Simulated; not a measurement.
**Equation of state of LiPb**

```xyz
2
Lattice="3.5263 0.0000 0.0000 0.0000 3.5263 0.0000 0.0000 0.0000 3.5263" Properties=species:S:1:pos:R:3 pbc="T T T"
Li    0.0000    0.0000    0.0000
Pb    1.7631    1.7631    1.7631
```

The cell is the one relaxed in the Materials Project (mp-2314), not relaxed further here; entries there can be hypothetical.

No spin–orbit coupling, which matters for the heavy atoms here.

Methods: DFT, r2SCAN, all-electron LAPW, scalar-relativistic; DFT, r2SCAN, PAW with the program's default frozen-core files, scalar-relativistic.

For LAPW: a Γ-centred 12×12×12 k mesh, Fermi–Dirac smearing of 0.05 eV, basis error target 0.25 meV/atom, no spin polarisation. PAW takes a cutoff of 500 eV at this cell (files made with PBE, cores remade for this functional). The runs share mesh, smearing and spin set-up. Plane-wave (PAW) pressures include the program's estimate of the Pulay term.

The cell above is scaled evenly, with fractional coordinates and shape held.

| V/V(cell) | V (Å³/atom) | P, LAPW (GPa) | P, PAW (GPa) | free energy over the lowest listed, PAW (meV/atom) |
| --- | --- | --- | --- | --- |
| 0.9500 | 20.827 | 2.76 | 2.75 | 11.5 |
| 0.9750 | 21.376 | ? | ? | ? |
| 1.0000 | 21.924 | 0.59 | 0.58 | 0.4 |
| 1.0250 | 22.472 | -0.30 | -0.31 | 0.0 |
| 1.0500 | 23.020 | -1.08 | -1.09 | 2.4 |

Question: Fill in the row V/V(cell) = 0.9750.

Answer: P, LAPW (GPa) = 1.60, P, PAW (GPa) = 1.59, free energy over the lowest listed, PAW (meV/atom) = 4.1.

Question: What do Birch–Murnaghan fits to the pressures give?

Answer: LAPW: V0 = 22.28 Å³/atom, B0 = 35 GPa, B0′ = 4.3; PAW: V0 = 22.27 Å³/atom, B0 = 35 GPa, B0′ = 4.3.

PAW's V0 lies -0.02 % from the all-electron value and its B0 0.0 %. Symmetry fixes shape and coordinates here, so this is the relaxed modulus.

Cost: 10 timed runs behind this (inputs of 2 atoms) took 7.5 to 25 s of wall time each (median 16 s), on one thread of Arm Neoverse V2. Launch command: `dft run input.yaml --threads 1 --pin off --max-ram 2048MiB --backend cpu --events-out ev --progress --plain --runs-dir out`. The hosts were shared, so the times are rough. The program was a development build.
